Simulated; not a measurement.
input.yaml

```yaml
crystal:
  lattice:
    - [6.0158464379, 0.0, 0.0]
    - [-3.007923219, 5.2098758405, 0.0]
    - [0.0, 0.0, 25.8197975599]
  atoms:
    - { symbol: O, position: [0.1666666667, 0.3333333333, 0.3098397647] }
    - { symbol: O, position: [0.1666666667, 0.8333333333, 0.3098397647] }
    - { symbol: O, position: [0.6666666667, 0.3333333333, 0.3098397647] }
    - { symbol: O, position: [0.6666666667, 0.8333333333, 0.3098397647] }
    - { symbol: Mg, position: [0.3333333333, 0.1666666667, 0.3573993751] }
    - { symbol: Mg, position: [0.3333333333, 0.6666666667, 0.3573993751] }
    - { symbol: Mg, position: [0.8333333333, 0.1666666667, 0.3573993751] }
    - { symbol: Mg, position: [0.8333333333, 0.6666666667, 0.3573993751] }
    - { symbol: O, position: [0.5, 0.5, 0.4049589854] }
    - { symbol: O, position: [0.5, 0.0, 0.4049589854] }
    - { symbol: O, position: [0.0, 0.5, 0.4049589854] }
    - { symbol: O, position: [0.0, 0.0, 0.4049589854] }
    - { symbol: Mg, position: [0.6666666667, 0.3333333333, 0.4482363689] }
    - { symbol: Mg, position: [0.6666666667, 0.8333333333, 0.4482363689] }
    - { symbol: Mg, position: [0.1666666667, 0.3333333333, 0.4482363689] }
    - { symbol: Mg, position: [0.1666666667, 0.8333333333, 0.4482363689] }
    - { symbol: O, position: [0.8333333333, 0.6666666667, 0.5015620631] }
    - { symbol: O, position: [0.8333333333, 0.1666666667, 0.5015620631] }
    - { symbol: O, position: [0.3333333333, 0.6666666667, 0.5015620631] }
    - { symbol: O, position: [0.3333333333, 0.1666666667, 0.5015620631] }
    - { symbol: Mg, position: [0.0, 0.5, 0.5452334056] }
    - { symbol: Mg, position: [0.0, 0.0, 0.5452334056] }
    - { symbol: Mg, position: [0.5, 0.5, 0.5452334056] }
    - { symbol: Mg, position: [0.5, 0.0, 0.5452334056] }
    - { symbol: C, position: [-0.015067176, 0.6238770008, 0.6689485506] }
    - { symbol: F, position: [-0.1599518614, 0.7258354992, 0.6500521979] }
    - { symbol: H, position: [-0.1085981584, 0.507899234, 0.704022412] }
    - { symbol: H, position: [0.0, 0.5, 0.6389599344] }
    - { symbol: H, position: [0.1797360047, 0.7818771139, 0.6790454539] }
basis:
  ecutwfc: 420
kpoints:
  mp_grid: { grid: [3, 3, 1] }
hamiltonian:
  xc: pbe
scf:
  occupations: { method: gaussian, width: 0.05 }
output:
  forces: true
  eigenvalues: true
  write_density: true
  write_potential: true
  elf: true
  volumetric_format: npy
relax:
  adjacent_minimum: "off"
  f_tol: 0.04
  max_steps: 100
  constraints: [{ sites: [0, 1, 2, 3, 4, 5, 6, 7, 8, 9, 10, 11] }]
efield:
  axis: 3
  dipole_correction: true
  ramp_width: 0.04
```

Command:
```bash
dft run input.yaml --threads 4 --pin off --max-ram 10240MiB --backend cpu --events-out ev --progress --plain --runs-dir out
```

Computed with DFT PBE, scalar-relativistic, plane waves, PAW.

Abridged output (iterations and final results):

```
SCF iter   1: F=—  HF=-31015.848903 eV  |F-HF|=—  |Δ(HF+E_count)|=         —  Δρ=2.03e-2  dr2=4.24e1  ethr=1.77e-3  p=0.803 e·Å  D=1.80e-1 V/Å  ΔV_dip=-4.64 eV  dr2_dipole=1.80e1  V_vac-E_F(+/−)=4.90/9.54 eV  ⟨swp⟩=9.2  Hψ=3330  notcnv=0  defer=85
efield: sawtooth ramp at fractional position 0.9869 (placed from the atoms, in the widest stretch of the axis that holds none; the zero of the levels goes with the place), width 0.0400; the density the first Hamiltonian is built on has a dipole p = 0.803 e·Å; the dipole correction subtracts the counter field D = 1.80e-1 V/Å, which shifts the + side's vacuum level by -4.64 eV against the − side's; the planar-averaged density in the ramp window peaks in size at 1.8e-5 e/Å³
SCF iter   2: F=—  HF=-31072.993697 eV  |F-HF|=—  |Δ(HF+E_count)|=    5.71e1  Δρ=1.90e-1  dr2=4.58e3  ethr=1.77e-3  p=2.509 e·Å  D=5.61e-1 V/Å  ΔV_dip=-14.49 eV  dr2_dipole=3.93e3  V_vac-E_F(+/−)=-2.60/11.89 eV  ⟨swp⟩=5.2  Hψ=1284  notcnv=0  defer=114  recentre
SCF iter   3: F=—  HF=-31015.362007 eV  |F-HF|=—  |Δ(HF+E_count)|=    5.76e1  Δρ=1.58e-2  dr2=2.71e1  ethr=1.77e-3  p=0.848 e·Å  D=1.90e-1 V/Å  ΔV_dip=-4.90 eV  dr2_dipole=1.18e1  V_vac-E_F(+/−)=4.81/9.71 eV  ⟨swp⟩=3.6  Hψ=1142  notcnv=0  defer=105
SCF iter   4: F=—  HF=-31014.941368 eV  |F-HF|=—  |Δ(HF+E_count)|=   4.21e-1  Δρ=3.62e-3  dr2=1.93e0  ethr=1.77e-3  p=0.746 e·Å  D=1.67e-1 V/Å  ΔV_dip=-4.31 eV  dr2_dipole=1.26e0  V_vac-E_F(+/−)=5.52/9.83 eV  ⟨swp⟩=2.2  Hψ=773  notcnv=0  defer=113
SCF iter   5: F=—  HF=-31014.941483 eV  |F-HF|=—  |Δ(HF+E_count)|=   1.15e-4  Δρ=1.03e-2  dr2=6.32e0  ethr=9.39e-4  p=0.760 e·Å  D=1.70e-1 V/Å  ΔV_dip=-4.39 eV  dr2_dipole=1.59e0  V_vac-E_F(+/−)=5.55/9.95 eV  ⟨swp⟩=1.6  Hψ=792  notcnv=0  defer=118  recentre
SCF iter   6: F=—  HF=-31014.963987 eV  |F-HF|=—  |Δ(HF+E_count)|=   2.25e-2  Δρ=4.85e-3  dr2=3.20e0  ethr=9.39e-4  p=0.791 e·Å  D=1.77e-1 V/Å  ΔV_dip=-4.57 eV  dr2_dipole=1.82e0  V_vac-E_F(+/−)=5.30/9.87 eV  ⟨swp⟩=1.8  Hψ=625  notcnv=0  defer=118
SCF iter   7: F=—  HF=-31014.956950 eV  |F-HF|=—  |Δ(HF+E_count)|=   7.04e-3  Δρ=6.58e-3  dr2=4.55e0  ethr=9.39e-4  p=0.826 e·Å  D=1.85e-1 V/Å  ΔV_dip=-4.77 eV  dr2_dipole=2.36e0  V_vac-E_F(+/−)=5.16/9.94 eV  ⟨swp⟩=2.2  Hψ=904  notcnv=0  defer=113
SCF iter   8: F=—  HF=-31014.878787 eV  |F-HF|=—  |Δ(HF+E_count)|=   7.82e-2  Δρ=4.09e-3  dr2=1.01e0  ethr=9.39e-4  p=0.825 e·Å  D=1.84e-1 V/Å  ΔV_dip=-4.76 eV  dr2_dipole=1.38e-1  V_vac-E_F(+/−)=5.24/10.01 eV  ⟨swp⟩=1.8  Hψ=557  notcnv=0  defer=113
SCF iter   9: F=—  HF=-31014.867715 eV  |F-HF|=—  |Δ(HF+E_count)|=   1.11e-2  Δρ=1.71e-3  dr2=4.12e-1  ethr=4.88e-4  p=0.849 e·Å  D=1.90e-1 V/Å  ΔV_dip=-4.90 eV  dr2_dipole=3.45e-1  V_vac-E_F(+/−)=5.08/9.98 eV  ⟨swp⟩=1.4  Hψ=765  notcnv=0  defer=114
SCF iter  10: F=—  HF=-31014.854921 eV  |F-HF|=—  |Δ(HF+E_count)|=   1.28e-2  Δρ=7.95e-4  dr2=6.13e-2  ethr=2.00e-4  p=0.896 e·Å  D=2.00e-1 V/Å  ΔV_dip=-5.17 eV  dr2_dipole=7.39e-2  V_vac-E_F(+/−)=4.83/10.01 eV  ⟨swp⟩=2.2  Hψ=606  notcnv=0  defer=114
SCF iter  11: F=—  HF=-31014.846627 eV  |F-HF|=—  |Δ(HF+E_count)|=   8.29e-3  Δρ=5.70e-3  dr2=2.45e0  ethr=2.97e-5  p=1.040 e·Å  D=2.33e-1 V/Å  ΔV_dip=-6.01 eV  dr2_dipole=7.81e-1  V_vac-E_F(+/−)=4.05/10.06 eV  ⟨swp⟩=3.2  Hψ=949  notcnv=0  defer=117  recentre
SCF iter  12: F=—  HF=-31014.833259 eV  |F-HF|=—  |Δ(HF+E_count)|=   1.34e-2  Δρ=5.67e-4  dr2=1.74e-2  ethr=2.97e-5  p=1.030 e·Å  D=2.30e-1 V/Å  ΔV_dip=-5.95 eV  dr2_dipole=1.99e-3  V_vac-E_F(+/−)=4.08/10.03 eV  ⟨swp⟩=2.0  Hψ=745  notcnv=0  defer=117
SCF iter  13: F=—  HF=-31014.828082 eV  |F-HF|=—  |Δ(HF+E_count)|=   5.18e-3  Δρ=6.94e-4  dr2=3.37e-2  ethr=8.46e-6  p=1.145 e·Å  D=2.56e-1 V/Å  ΔV_dip=-6.61 eV  dr2_dipole=1.67e-2  V_vac-E_F(+/−)=3.42/10.03 eV  ⟨swp⟩=2.8  Hψ=819  notcnv=0  defer=117
SCF iter  14: F=—  HF=-31014.828059 eV  |F-HF|=—  |Δ(HF+E_count)|=   2.26e-5  Δρ=7.43e-4  dr2=4.79e-2  ethr=8.46e-6  p=1.165 e·Å  D=2.61e-1 V/Å  ΔV_dip=-6.73 eV  dr2_dipole=1.76e-2  V_vac-E_F(+/−)=3.31/10.04 eV  ⟨swp⟩=1.8  Hψ=821  notcnv=0  defer=117
SCF iter  15: F=—  HF=-31014.828003 eV  |F-HF|=—  |Δ(HF+E_count)|=   5.58e-5  Δρ=7.03e-4  dr2=4.33e-2  ethr=8.46e-6  p=1.166 e·Å  D=2.61e-1 V/Å  ΔV_dip=-6.73 eV  dr2_dipole=1.62e-2  V_vac-E_F(+/−)=3.30/10.04 eV  ⟨swp⟩=1.2  Hψ=544  notcnv=0  defer=117
SCF iter  16: F=—  HF=-31014.827726 eV  |F-HF|=—  |Δ(HF+E_count)|=   2.77e-4  Δρ=1.79e-4  dr2=2.42e-3  ethr=8.46e-6  p=1.167 e·Å  D=2.61e-1 V/Å  ΔV_dip=-6.74 eV  dr2_dipole=8.43e-4  V_vac-E_F(+/−)=3.29/10.03 eV  ⟨swp⟩=1.0  Hψ=543  notcnv=0  defer=117
SCF iter  17: F=—  HF=-31014.827706 eV  |F-HF|=—  |Δ(HF+E_count)|=   2.04e-5  Δρ=4.87e-5  dr2=8.52e-5  ethr=1.18e-6  p=1.168 e·Å  D=2.61e-1 V/Å  ΔV_dip=-6.75 eV  dr2_dipole=2.56e-5  V_vac-E_F(+/−)=3.28/10.03 eV  ⟨swp⟩=1.6  Hψ=647  notcnv=0  defer=117
SCF iter  18: F=-31014.827708 eV  HF=-31014.827708 eV  |F-HF|=3.14e-7  |Δ(HF+E_count)|=   1.94e-6  Δρ=2.91e-5  dr2=8.43e-6  ethr=1.94e-8  p=1.169 e·Å  D=2.61e-1 V/Å  ΔV_dip=-6.75 eV  dr2_dipole=8.28e-8  V_vac-E_F(+/−)=3.28/10.03 eV  ⟨swp⟩=29.6  Hψ=8344  notcnv=0
SCF 1 converged in 18 iterations: F = -31014.827708 eV  dr2 = 8.43e-6
relax step   1: F+E_penalty+E_count = -31014.82770831 eV  Δ(F+E_penalty+E_count) = +0.000e0 eV  max|allowed force component| = 9.376e-1 eV/Å  Δτ_max = 0.0000 Å  (18 SCF iters, dr2 threshold 4.00e-5 eV, accepted)
Initial density: handed on by an earlier stage of this run
Initial wavefunctions: those handed on with the density
SCF iter   1: F=—  HF=-31014.995366 eV  |F-HF|=—  |Δ(HF+E_count)|=         —  Δρ=1.16e-2  dr2=3.84e-1  ethr=1.83e-4  p=1.169 e·Å  D=2.61e-1 V/Å  ΔV_dip=-6.75 eV  dr2_dipole=2.45e-4  V_vac-E_F(+/−)=3.28/10.03 eV  ⟨swp⟩=1.6  Hψ=2342  notcnv=0  defer=114
efield: sawtooth ramp at fractional position 0.9869 (handed on by an earlier solve), width 0.0400; the density the first Hamiltonian is built on has a dipole p = 1.169 e·Å; the dipole correction subtracts the counter field D = 2.61e-1 V/Å, which shifts the + side's vacuum level by -6.75 eV against the − side's; the planar-averaged density in the ramp window peaks in size at 2.9e-6 e/Å³
SCF iter   2: F=—  HF=-31014.950499 eV  |F-HF|=—  |Δ(HF+E_count)|=   4.49e-2  Δρ=3.39e-3  dr2=4.60e-1  ethr=1.83e-4  p=1.152 e·Å  D=2.58e-1 V/Å  ΔV_dip=-6.65 eV  dr2_dipole=1.64e-1  V_vac-E_F(+/−)=3.39/10.04 eV  ⟨swp⟩=3.0  Hψ=1052  notcnv=0  defer=114
SCF iter   3: F=—  HF=-31014.940754 eV  |F-HF|=—  |Δ(HF+E_count)|=   9.75e-3  Δρ=1.09e-3  dr2=6.41e-2  ethr=1.83e-4  p=1.163 e·Å  D=2.60e-1 V/Å  ΔV_dip=-6.71 eV  dr2_dipole=2.82e-2  V_vac-E_F(+/−)=3.32/10.04 eV  ⟨swp⟩=2.0  Hψ=995  notcnv=0  defer=117
   ...
SCF iter   8: F=-31015.089432 eV  HF=-31015.089432 eV  |F-HF|=2.94e-8  |Δ(HF+E_count)|=   8.67e-8  Δρ=1.07e-6  dr2=3.90e-8  ethr=4.85e-11  p=1.011 e·Å  D=2.26e-1 V/Å  ΔV_dip=-5.83 eV  dr2_dipole=7.11e-9  V_vac-E_F(+/−)=4.20/10.03 eV  ⟨swp⟩=14.0  Hψ=4584  notcnv=0
SCF 13 converged in 8 iterations: F = -31015.089432 eV  dr2 = 3.90e-8
relax step  13: F+E_penalty+E_count = -31015.08943170 eV  Δ(F+E_penalty+E_count) = -1.862e-4 eV  max|allowed force component| = 2.602e-2 eV/Å  Δτ_max = 0.0474 Å  (8 SCF iters, accepted)
SCF iter   1: F=—  HF=-31015.089761 eV  |F-HF|=—  |Δ(HF+E_count)|=         —  Δρ=2.46e-3  dr2=1.14e-2  ethr=5.55e-5  p=1.011 e·Å  D=2.26e-1 V/Å  ΔV_dip=-5.83 eV  dr2_dipole=9.99e-6  V_vac-E_F(+/−)=4.20/10.03 eV  ⟨swp⟩=3.0  Hψ=1317  notcnv=0  defer=117
efield: sawtooth ramp at fractional position 0.9869 (handed on by an earlier solve), width 0.0400; the density the first Hamiltonian is built on has a dipole p = 1.011 e·Å; the dipole correction subtracts the counter field D = 2.26e-1 V/Å, which shifts the + side's vacuum level by -5.83 eV against the − side's; the planar-averaged density in the ramp window peaks in size at 3.7e-6 e/Å³
SCF iter   2: F=—  HF=-31015.089655 eV  |F-HF|=—  |Δ(HF+E_count)|=   1.06e-4  Δρ=3.06e-4  dr2=5.42e-4  ethr=5.56e-6  p=1.014 e·Å  D=2.27e-1 V/Å  ΔV_dip=-5.85 eV  dr2_dipole=1.80e-7  V_vac-E_F(+/−)=4.18/10.03 eV  ⟨swp⟩=2.2  Hψ=1018  notcnv=0  defer=117
SCF iter   3: F=—  HF=-31015.089592 eV  |F-HF|=—  |Δ(HF+E_count)|=   6.30e-5  Δρ=2.75e-4  dr2=3.86e-4  ethr=2.63e-7  p=1.010 e·Å  D=2.26e-1 V/Å  ΔV_dip=-5.83 eV  dr2_dipole=1.25e-7  V_vac-E_F(+/−)=4.20/10.03 eV  ⟨swp⟩=3.0  Hψ=949  notcnv=0  defer=117
SCF iter   4: F=—  HF=-31015.089489 eV  |F-HF|=—  |Δ(HF+E_count)|=   1.03e-4  Δρ=3.10e-5  dr2=6.68e-6  ethr=1.87e-7  p=1.010 e·Å  D=2.26e-1 V/Å  ΔV_dip=-5.83 eV  dr2_dipole=3.17e-8  V_vac-E_F(+/−)=4.20/10.03 eV  ⟨swp⟩=3.0  Hψ=908  notcnv=0  defer=117
SCF iter   5: F=—  HF=-31015.089538 eV  |F-HF|=—  |Δ(HF+E_count)|=   4.96e-5  Δρ=7.44e-6  dr2=3.96e-7  ethr=3.24e-9  p=1.010 e·Å  D=2.26e-1 V/Å  ΔV_dip=-5.83 eV  dr2_dipole=3.69e-8  V_vac-E_F(+/−)=4.20/10.03 eV  ⟨swp⟩=3.0  Hψ=951  notcnv=0  defer=117
SCF iter   6: F=—  HF=-31015.089539 eV  |F-HF|=—  |Δ(HF+E_count)|=   4.32e-7  Δρ=2.81e-6  dr2=1.60e-7  ethr=4.85e-11  p=1.010 e·Å  D=2.26e-1 V/Å  ΔV_dip=-5.83 eV  dr2_dipole=3.23e-8  V_vac-E_F(+/−)=4.20/10.03 eV  ⟨swp⟩=22.4  Hψ=6054  notcnv=0
SCF iter   7: F=-31015.089539 eV  HF=-31015.089539 eV  |F-HF|=9.57e-8  |Δ(HF+E_count)|=   1.01e-7  Δρ=1.25e-6  dr2=4.07e-8  ethr=4.85e-11  p=1.010 e·Å  D=2.26e-1 V/Å  ΔV_dip=-5.83 eV  dr2_dipole=7.63e-9  V_vac-E_F(+/−)=4.20/10.03 eV  ⟨swp⟩=12.2  Hψ=4398  notcnv=0
SCF 14 converged in 7 iterations: F = -31015.089539 eV  dr2 = 4.07e-8
relax step  14: F+E_penalty+E_count = -31015.08953902 eV  Δ(F+E_penalty+E_count) = -1.073e-4 eV  max|allowed force component| = 3.899e-2 eV/Å  Δτ_max = 0.0417 Å  (7 SCF iters, accepted)
WARN: The output density's exchange-correlation potential varies sharply where the density is thin. Do not read a vacuum level from v_tot or v_xc, or from such a field of the output density. On a cell that repeats whose density bears no net charge and no dipole along the vacuum's axis use v_es (v_loc + v_h of the components); under efield.dipole_correction with no amplitude use v_es + v_field, which holds any external_charges[].barrier, or the levels of the report's work_function block, which leave it out; under a non-zero efield.amplitude the vacuum is tilted and has no level; on a cell that repeats and bears such a dipole with no correction it is tilted too, and efield.dipole_correction wi ...
SCF converged after 7 iterations
Free energy (F): -31015.089539 eV
Harris-Foulkes:  -31015.089539 eV  (|F-HF|=9.57e-8)
Internal energy: -31015.055508 eV  (E = F + TS)
E sigma→0 (E₀):  -31015.072523 eV
Entropy (-TS):   -0.034031 eV (-1.173 meV/atom)
Fermi energy:    -1.505372 eV
Dipole field:    D = 0.225998 V/Å  (p = 1.010693 e·Å, saw-weighted, corrected)
Work function:   Φ+ = 4.1969 eV   Φ− = 10.0321 eV
Levels:          The Fermi level and band energies are counted from a zero that moves with the ramp; work functions are not
--- Per-component energies (eV) ---
  E_band       = -5896.085393
  E_kinetic    = 3363.876152
  E_local      = -248417.421039  (includes V_loc(G=0)·N_el)
  E_nonlocal   = 1823.565121
  E_hartree    = 119940.081729
  E_xc         = -1397.540418
  E_vxc        = -1787.432719  (∫ρ·V_xc dr)
  E_paw        = -5698.767137  (= ΣΔE_a)
  E_vpaw       = -824.518646  (= ΣTr[D̂ρ^β])
  E_aug_tail   = 0.026749  (compensation charges beyond the density's cutoff)
  E_efield     = 0.114207  (sawtooth field / dipole correction)
  E_vefield    = 65.685392  (∫n·V_field dr)
  E_ewald      = 99371.009129
  E_smearing   = -0.034031  (= −TS)
--- Forces (eV/Å), atoms counted from 1 ---
  atom   1  O     -0.00008104     0.00010638     1.48583242
  atom   2  O      0.00006617    -0.00011916     1.48498951
  atom   3  O      0.00010116     0.00004451     1.48492139
  atom   4  O     -0.00005298    -0.00000890     1.48462827
  atom   5  Mg    -0.00016110    -0.00028620    -2.86384354
  atom   6  Mg     0.00113510     0.00076025    -2.86095472
  atom   7  Mg     0.00022487    -0.00157985    -2.86134459
  atom   8  Mg    -0.00115290     0.00102953    -2.86150355
  atom   9  O      0.00312038     0.00127452     1.37720821
  atom  10  O      0.00024056     0.00027718     1.37489069
  atom  11  O     -0.00243835     0.00102649     1.38118186
  atom  12  O      0.00011469    -0.00310756     1.37624996
  atom  13  Mg     0.00032247     0.00085055     0.00120500
  atom  14  Mg     0.00124081    -0.00022993    -0.00195016
  atom  15  Mg    -0.00034795    -0.00011963    -0.00028482
  atom  16  Mg    -0.00079914    -0.00051602     0.00151934
  atom  17  O     -0.00079850     0.00055618    -0.00182082
  atom  18  O      0.00032046    -0.00084692     0.00261647
  atom  19  O      0.00077892     0.00017340     0.00388985
  atom  20  O     -0.00047768     0.00004446     0.00197971
  atom  21  Mg     0.00035256    -0.00006795     0.00073268
  atom  22  Mg    -0.00047128     0.00052186    -0.00286559
  atom  23  Mg    -0.00094852     0.00026674    -0.00361910
  atom  24  Mg     0.00029174    -0.00048991    -0.00404711
  atom  25  C      0.01488903     0.00350385    -0.02193483
  atom  26  F      0.02960301    -0.01718330    -0.00141808
  atom  27  H      0.00042667     0.00216750    -0.00303378
  atom  28  H     -0.00644379     0.03556247     0.02194793
  atom  29  H     -0.03899396    -0.02363255     0.00475399
--- Band table (eV; the first three rows and the last of 5) ---
  k-point 0: bands = ["-77.5822", "-77.5734", "-77.5639", "-77.5556", "-76.6077", "-76.6038", "-76.6010", "-76.5998", "-74.6967", "-74.6918", "-74.6917", "-74.6916", "-44.3684", "-44.3647", "-44.3586", "-44.3309", "-44.3260", "-44.3240", "-44.3209", "-44.3164", "-44.3112", "-44.3061", "-44.3035", "-44.3032", "-43.3936", "-43.3926", "-43.3912", "-43.3780", "-43.3686", "-43.3660", "-43.3644", "-43.3493", "-43.3489", "-43.3475", "-43.3355", "-43.3352", "-41.4859", "-41.4858", "-41.4858", "-41.4539", "-41.4430", "-41.4428", "-41.4427", "-41.4420", "-41.4420", "-41.4419", "-41.4291", "-41.4291", "-26.8219", "-21.3040", "-20.4707", "-20.4698", "-20.4687", "-20.2125", "-19.5152", "-19.5148", "-19.5 ...
  k-point 1: bands = ["-77.5820", "-77.5735", "-77.5639", "-77.5557", "-76.6068", "-76.6043", "-76.6009", "-76.6003", "-74.6954", "-74.6929", "-74.6918", "-74.6916", "-44.3609", "-44.3562", "-44.3502", "-44.3342", "-44.3299", "-44.3263", "-44.3212", "-44.3180", "-44.3149", "-44.3111", "-44.3076", "-44.3036", "-43.3855", "-43.3849", "-43.3786", "-43.3754", "-43.3701", "-43.3660", "-43.3653", "-43.3566", "-43.3556", "-43.3492", "-43.3452", "-43.3387", "-41.4784", "-41.4783", "-41.4717", "-41.4512", "-41.4495", "-41.4493", "-41.4455", "-41.4433", "-41.4429", "-41.4427", "-41.4387", "-41.4323", "-26.8218", "-21.1107", "-20.6950", "-20.4776", "-20.4765", "-20.0515", "-19.7041", "-19.5167", "-19.5 ...
  k-point 2: bands = ["-77.5820", "-77.5735", "-77.5639", "-77.5558", "-76.6068", "-76.6043", "-76.6009", "-76.6003", "-74.6954", "-74.6929", "-74.6918", "-74.6916", "-44.3591", "-44.3579", "-44.3506", "-44.3340", "-44.3299", "-44.3271", "-44.3215", "-44.3160", "-44.3145", "-44.3110", "-44.3088", "-44.3037", "-43.3856", "-43.3848", "-43.3786", "-43.3754", "-43.3701", "-43.3660", "-43.3653", "-43.3566", "-43.3556", "-43.3492", "-43.3452", "-43.3387", "-41.4785", "-41.4783", "-41.4717", "-41.4512", "-41.4495", "-41.4493", "-41.4455", "-41.4433", "-41.4429", "-41.4427", "-41.4387", "-41.4323", "-26.8218", "-21.1107", "-20.6950", "-20.4779", "-20.4763", "-20.0515", "-19.7041", "-19.5165", "-19.5 ...
  k-point 4: bands = ["-77.5821", "-77.5733", "-77.5641", "-77.5557", "-76.6069", "-76.6037", "-76.6019", "-76.5998", "-74.6954", "-74.6929", "-74.6917", "-74.6917", "-44.3634", "-44.3540", "-44.3491", "-44.3328", "-44.3303", "-44.3246", "-44.3230", "-44.3206", "-44.3161", "-44.3118", "-44.3050", "-44.3034", "-43.3867", "-43.3834", "-43.3787", "-43.3756", "-43.3688", "-43.3680", "-43.3644", "-43.3572", "-43.3545", "-43.3496", "-43.3459", "-43.3381", "-41.4784", "-41.4784", "-41.4717", "-41.4512", "-41.4494", "-41.4494", "-41.4456", "-41.4433", "-41.4428", "-41.4428", "-41.4387", "-41.4323", "-26.8217", "-21.1107", "-20.6950", "-20.4771", "-20.4770", "-20.0515", "-19.7041", "-19.5167", "-19.5 ...
--- Relaxed structure (14 steps of the walk, 14 accepted, 0 SCFs on fresh bases) ---
  F+E_penalty+E_count = -31015.08953902 eV   max|allowed force component| = 3.899e-2 eV/Å
  atoms:
    - { symbol: O, position: [0.1666666667, 0.33333333, 0.30983976] }
    - { symbol: O, position: [0.16666666, 0.83333333, 0.30983976] }
    - { symbol: O, position: [0.66666666, 0.33333333, 0.30983976] }
    - { symbol: O, position: [0.66666666, 0.83333333, 0.30983976] }
    - { symbol: Mg, position: [0.33333333, 0.16666666, 0.35739937] }
    - { symbol: Mg, position: [0.33333333, 0.66666666, 0.35739937] }
    - { symbol: Mg, position: [0.83333333, 0.16666666, 0.35739937] }
    - { symbol: Mg, position: [0.83333333, 0.66666666, 0.35739937] }
    - { symbol: O, position: [0.49999999, 0.49999999, 0.40495898] }
    - { symbol: O, position: [0.5, 0.0, 0.40495898] }
    - { symbol: O, position: [0.0, 0.49999999, 0.40495898] }
    - { symbol: O, position: [0.0, 0.0, 0.40495898] }
    - { symbol: Mg, position: [0.66658177, 0.33326984, 0.44821571] }
    - { symbol: Mg, position: [0.66666692, 0.83334781, 0.44827061] }
    - { symbol: Mg, position: [0.16670816, 0.33327062, 0.44823285] }
    - { symbol: Mg, position: [0.16672323, 0.83342579, 0.44822462] }
    - { symbol: O, position: [0.83332282, 0.66675919, 0.50166976] }
    - { symbol: O, position: [0.83334708, 0.16649952, 0.50154153] }
    - { symbol: O, position: [0.33348040, 0.66668475, 0.50152467] }
    - { symbol: O, position: [0.33329129, 0.16665097, 0.50155431] }
    - { symbol: Mg, position: [0.00010282, 0.49986520, 0.54507778] }
    - { symbol: Mg, position: [0.00018150, 0.00014169, 0.54537549] }
    - { symbol: Mg, position: [0.49987375, 0.49979499, 0.54530922] }
    - { symbol: Mg, position: [0.49999234, 9.87241674e-5, 0.54522051] }
    - { symbol: C, position: [-0.03024313, 0.63139891, 0.71701076] }
    - { symbol: F, position: [-0.14924593, 0.77725413, 0.70804214] }
    - { symbol: H, position: [-0.06712214, 0.56320614, 0.75725622] }
    - { symbol: H, position: [-0.11090272, 0.46745161, 0.69016916] }
    - { symbol: H, position: [0.17717066, 0.75288971, 0.71030788] }
```

The relaxation met its thresholds.

Time: 2.8 min on 4 threads of Intel(R) Xeon(R) 6975P-C (Granite Rapids), with other jobs on the host, peak memory 2.4 GiB.

Spin polarisation was left out, and a magnetic state may lie lower.